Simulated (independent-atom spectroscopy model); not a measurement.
Calculated for a thin film: kinematic factor at the mean atomic weight, Rutherford cross section in the laboratory frame with L'Ecuyer screening, area = atoms × cross section. Energy loss, isotope splitting and nuclear resonances are left out, resolution is ideal, and atoms about as light as the ion give no peak. Conditions: 2 MeV ⁴He ions, scattering angle 170°.

Question: Every element of the compound shows at least one peak. Which elements are present, and in what ratio?

```
energy (keV)  relative intensity
        1215                52.1
        1568                46.8
        1592               100.0
```

In this model the signal per atom, relative to the largest, is 0.261 for the peak at 1215, 0.936 for the peak at 1568, 1.00 for the peak at 1592.

Answer: ZnGa₂S₄. Assignments: 1215 S, 1568 Zn, 1592 Ga. Intensity over signal per atom gives S 52.1/0.261 ≈ 200, Zn 46.8/0.936 ≈ 50, Ga 100.0/1.00 ≈ 100, in the ratio 4 : 1 : 2.
